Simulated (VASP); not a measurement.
# PbI2 (P-3m1) in VASP: dielectric tensor with LDA

Aim: the dielectric tensor of PbI2 with LDA.

Program: VASP 6.6.1. These are calculated values, not measurements. Logs are shortened: lines on timing, memory, paths and dates and some standing lists are left out, and cuts for length are marked.

## 1. The structure

Symmetry: P-3m1, No. 164, trigonal system. The conventional cell has a = 4.555 Å, b = 4.555 Å, c = 6.977 Å, α = 90.00°, β = 90.00°, γ = 120.00°. Around Pb (site symmetry -3m) lie 6 I at 3.21 Å. I (site symmetry 3m) has 3 Pb at 3.21 Å as nearest neighbours.

## 2. Dielectric tensor, LDA

INCAR

```
PREC = Accurate
ENCUT = 520
EDIFF = 1E-8
ISMEAR = 0
SIGMA = 0.01
LREAL = F
LASPH = T
NELM = 100
ALGO = Normal
ISIF = 2
LWAVE = F
LCHARG = F
LEPSILON = T
```

KPOINTS

```
Automatic mesh
0
Gamma
  6 6 4
```

POSCAR

```
PbI2
1.0
    4.5550000000      0.0000000000      0.0000000000
   -2.2775000000      3.9447457142      0.0000000000
    0.0000000000      0.0000000000      6.9770000000
Pb I
1 2
Direct
    0.0000000000      0.0000000000      0.0000000000
    0.6666666667      0.3333333333      0.7350000000
    0.3333333333      0.6666666667      0.2650000000
```

Potentials or basis: VASP PAW LDA potentials, release 64 (Pb_d, I).

Run with:

```sh
$ cat potpaw_LDA.64/Pb_d/POTCAR potpaw_LDA.64/I/POTCAR > POTCAR
$ mpirun -np 1 vasp_std > vasp.out
```

OUTCAR:

```text
PREC = Accurate
   ENCUT = 520
   EDIFF = 1E-8
   ISMEAR = 0
   LREAL = F
   LASPH = T
   NELM = 100
   ISIF = 2
   LEPSILON = T

 ion  position               nearest neighbor table
   1  0.000  0.000  0.000-   2 3.21   3 3.21   3 3.21   2 3.21   2 3.21   3 3.21
   2  0.667  0.333  0.735-   1 3.21   1 3.21   1 3.21
   3  0.333  0.667  0.265-   1 3.21   1 3.21   1 3.21

  LATTYP: Found a hexagonal cell.
 ALAT       =     4.5550000000
 C/A-ratio  =     1.5317233809

  Lattice vectors:

 A1 = (   4.5550000000,   0.0000000000,   0.0000000000)
 A2 = (  -2.2775000000,   3.9447457142,   0.0000000000)
 A3 = (   0.0000000000,   0.0000000000,   6.9770000000)

Analysis of symmetry for initial positions (statically):
=====================================================================
 Subroutine PRICEL returns:
 Original cell was already a primitive cell.

 Routine SETGRP: Setting up the symmetry group for a
 hexagonal supercell.

 Subroutine GETGRP returns: Found 12 space group operations
 (whereof 12 operations were pure point group operations)
 out of a pool of 24 trial point group operations.

The static configuration has the point symmetry D_3d.

Analysis of symmetry for dynamics (positions and initial velocities):
=====================================================================
 Subroutine PRICEL returns:
 Original cell was already a primitive cell.

 Routine SETGRP: Setting up the symmetry group for a
 hexagonal supercell.

 Subroutine GETGRP returns: Found 12 space group operations
 (whereof 12 operations were pure point group operations)
 out of a pool of 24 trial point group operations.

The dynamic configuration has the point symmetry D_3d.

 Subroutine INISYM returns: Found 12 space group operations
 (whereof 12 operations are pure point group operations),
 and found     1 'primitive' translations

----------------------------------------------------------------------------------------

                                     Primitive cell

  volume of cell :     125.3649

  direct lattice vectors                    reciprocal lattice vectors
     4.555000000  0.000000000  0.000000000     0.219538968  0.126750882  0.000000000
    -2.277500000  3.944745714  0.000000000     0.000000000  0.253501765  0.000000000
     0.000000000  0.000000000  6.977000000     0.000000000  0.000000000  0.143328078

  length of vectors
     4.555000000  4.555000000  6.977000000     0.253501765  0.253501765  0.143328078

  position of ions in fractional coordinates (direct lattice)
     0.000000000  0.000000000  0.000000000
     0.666666667  0.333333333  0.735000000
     0.333333333  0.666666667  0.265000000

  ion indices of the primitive-cell ions
   primitive index   ion index
                 1           1
                 2           2
                 3           3

----------------------------------------------------------------------------------------

 KPOINTS: Automatic mesh

Automatic generation of k-mesh.
 Grid dimensions read from file:
 generate k-points for:    6    6    4

 Generating k-lattice:

  Cartesian coordinates                     Fractional coordinates (reciprocal lattice)
     0.036589828  0.021125147  0.000000000     0.166666667  0.000000000  0.000000000
     0.000000000  0.042250294  0.000000000     0.000000000  0.166666667  0.000000000
     0.000000000  0.000000000  0.035832019     0.000000000  0.000000000  0.250000000

  Length of vectors
     0.042250294  0.042250294  0.035832019

[... 75 lines left out ...]
  Thomas-Fermi vector in A             =   2.125144
   LORBIT       =      0    0 simple, 1 ext, 2 COOP (PROOUT), +10 PAW based schemes
   GGA     = CA    functional components
   LHFCALC =     F    Hartree Fock is set to
   AEXX    =    0.0000 exact exchange contribution
   IVDW    =     0    specifies the selected vdW correction
   LEPSILON=     T    determine dielectric tensor
   LRPA    =     F    only Hartree local field effects (RPA)
 non-spin polarized calculation
 Gauss-broadening in eV      SIGMA  =   0.01
  energy-cutoff  :      520.00
  volume of cell :      125.36
 maximum number of plane-waves:      3422
 NGX is ok and might be reduce to    36
   NGX = 17   NGY = 17   NGZ = 25

--------------------------------------- Ionic step        1  -------------------------------------------

 number of electron      28.0000001 magnetization

 E-fermi :   2.5472     XC(G=0):  -8.5050

 val. band max:        2.4744120655   @ k =   0.0000   0.0000   0.5000
 cond. band min:       4.5024217162   @ k =   0.0000   0.0000   0.5000
 fundamental gap:      2.0280096507
 Fermi energy:         2.5472369377

 k-point     1 :       0.0000    0.0000    0.0000
  band No.  band energies     occupation
      1     -13.5952      2.00000
      2     -13.5952      2.00000
      3     -13.5752      2.00000
      4     -13.5673      2.00000
      5     -13.5673      2.00000
      6      -9.7982      2.00000
[... 481 lines left out ...]
      5     -13.5611      2.00000
      6      -8.9603      2.00000
[... 10 lines left out ...]
     17       6.5393      0.00000
     18       9.2799      0.00000

  FORCE on cell =-STRESS in cart. coord.  units (eV):
  Direction    XX          YY          ZZ          XY          YZ          ZX
  --------------------------------------------------------------------------------------
  -------------------------------------------------------------------------------------
  Total       -0.8081774     -0.8081774     -0.7531982      0.0000000      0.0000000      0.0000000
  in kB      -10.3285927    -10.3285927     -9.6259525      0.0000000      0.0000000      0.0000000
  external PRESSURE =     -10.0943793 kB  Pullay stress =       0.0000000 kB

 VOLUME and BASIS-vectors are now :
 -----------------------------------------------------------------------------
  energy-cutoff  :      520.00
  volume of cell :      125.36
      direct lattice vectors                 reciprocal lattice vectors
     4.555000000  0.000000000  0.000000000     0.219538968  0.126750882  0.000000000
    -2.277500000  3.944745714  0.000000000     0.000000000  0.253501765  0.000000000
     0.000000000  0.000000000  6.977000000     0.000000000  0.000000000  0.143328078

 POSITION                                       TOTAL-FORCE (eV/Angst)
 -----------------------------------------------------------------------------------
      0.00000      0.00000      0.00000        -0.000000      0.000000      0.000000
      2.27750      1.31492      5.12809         0.000000     -0.000000      0.056698
     -0.00000      2.62983      1.84891        -0.000000      0.000000     -0.056698
 -----------------------------------------------------------------------------------
    total drift:                               -0.000000     -0.000000      0.000000

  FREE ENERGIE OF THE ION-ELECTRON SYSTEM (eV)
  ---------------------------------------------------
  free  energy   TOTEN  =       -10.0271906801 eV

  energy  without entropy=      -10.0271906801  energy(sigma->0) =      -10.02719068

 HEAD OF MICROSCOPIC STATIC DIELECTRIC TENSOR (INDEPENDENT PARTICLE, excluding Hartree and local field effects)
 ------------------------------------------------------
           7.776023     0.000000     0.000000
           0.000000     7.776023     0.000000
           0.000000    -0.000000     7.290704
 ------------------------------------------------------

 Free energy of the ion-electron system (eV)
  ---------------------------------------------------
  ---------------------------------------------------
  free energy    TOTEN  =        -2.25405911 eV

  energy without entropy =       -2.25405911

------------------------ aborting loop because EDIFF is reached ----------------------------------------

--------------------------------------- Ionic step        2  -------------------------------------------

------------------------ aborting loop because EDIFF is reached ----------------------------------------

--------------------------------------- Ionic step        3  -------------------------------------------

 Free energy of the ion-electron system (eV)
  ---------------------------------------------------
  ---------------------------------------------------
  free energy    TOTEN  =        -1.56343672 eV

  energy without entropy =       -1.56343672

------------------------ aborting loop because EDIFF is reached ----------------------------------------

 PIEZOELECTRIC TENSOR FIELD DIRECTION 3  (e Angst)
 -----------------------------------------------------------------------------
     0.00016 -0.00000  0.00000           ( -0.00001 -0.00000  0.00000)
    -0.00000  0.00016 -0.00000           ( -0.00000 -0.00001  0.00000)
     0.00000  0.00000 -0.00149           (  0.00000  0.00000  0.00000)

 PIEZOELECTRIC TENSOR FIELD DIRECTION 3  (C/m^2)
 -----------------------------------------------------------------------------
     0.00002 -0.00000  0.00000
    -0.00000  0.00002 -0.00000
     0.00000  0.00000 -0.00019

 MACROSCOPIC STATIC DIELECTRIC TENSOR (including local field effects in DFT)
 ------------------------------------------------------
           7.074808     0.000000     0.000000
           0.000000     7.074808    -0.000000
           0.000000     0.000000     5.182613
 ------------------------------------------------------

 PIEZOELECTRIC TENSOR (including local field effects)  for field in x, y, z        (e  Angst)
          XX          YY          ZZ          XY          YZ          ZX
  --------------------------------------------------------------------------------
  x     0.00000     0.00000     0.00000     0.00000     0.00000     0.00000
  y     0.00000     0.00000     0.00000     0.00000     0.00000     0.00000
  z     0.00000     0.00000     0.00000     0.00000     0.00000     0.00000

 PIEZOELECTRIC TENSOR (including local field effects)  for field in x, y, z        (C/m^2)
          XX          YY          ZZ          XY          YZ          ZX
  --------------------------------------------------------------------------------
  x     0.00000     0.00000     0.00000     0.00000     0.00000     0.00000
  y     0.00000     0.00000     0.00000     0.00000     0.00000     0.00000
  z     0.00000     0.00000     0.00000     0.00000     0.00000     0.00000

 BORN EFFECTIVE CHARGES (including local field effects) (in |e|, cummulative output)
 ---------------------------------------------------------------------------------
 ion    1
    1     4.13887     0.00000     0.00000
    2     0.00000     4.13887    -0.00000
    3     0.00000     0.00000     1.77491
 ion    2
    1    -2.06944     0.00000     0.00000
    2     0.00000    -2.06944    -0.00000
    3     0.00000     0.00000    -0.88745
 ion    3
    1    -2.06944     0.00000     0.00000
    2     0.00000    -2.06944    -0.00000
    3     0.00000     0.00000    -0.88745
```

It took 6.2 min on 1 thread of Intel Xeon 6975P-C (Granite Rapids), shared host; peak memory 0.47 GiB.

Results:

| Quantity | Value |
| --- | --- |
| Band gap on the k mesh | 2.03 eV, direct |
| Electronic dielectric tensor (diagonal) | 7.07, 7.07, 5.18 |
| Born charges (mean of the diagonal) | Pb +3.35; I -1.68 e |

Levels at points of the mesh, in eV from the valence-band top:
| k point | band 10 | band 11 | band 12 | band 13 | band 14 | band 15 | band 16 | band 17 | band 18 |
| --- | --- | --- | --- | --- | --- | --- | --- | --- | --- |
| (0.00, 0.00, 0.00) | -1.02 | -1.02 | -0.92 | -0.92 | -0.70 | 2.30 | 3.25 | 3.25 | 6.15 |
| (0.50, 0.00, 0.00) | -2.43 | -2.11 | -1.60 | -0.76 | -0.38 | 2.71 | 3.60 | 4.66 | 4.90 |
| (0.00, 0.00, 0.50) | -1.16 | -1.16 | -0.74 | -0.74 | 0.00 | 2.03 | 3.06 | 3.06 | 6.22 |
| (0.50, 0.00, 0.50) | -1.90 | -1.75 | -1.37 | -1.14 | -0.66 | 3.09 | 3.63 | 4.07 | 5.67 |

Electronic dielectric tensor:
```
7.07 0.00 0.00
0.00 7.07 0.00
0.00 0.00 5.18
```

Born effective charge tensors (e):
atom 1, Pb
```
4.14 0.00 0.00
0.00 4.14 0.00
0.00 0.00 1.77
```
atom 2, I
```
-2.07  0.00  0.00
 0.00 -2.07  0.00
 0.00  0.00 -0.89
```
atom 3, I
```
-2.07  0.00  0.00
 0.00 -2.07  0.00
 0.00  0.00 -0.89
```

Caveat: spin-orbit coupling is left out, which as a rule narrows the gap of such compounds by several tenths of an eV.
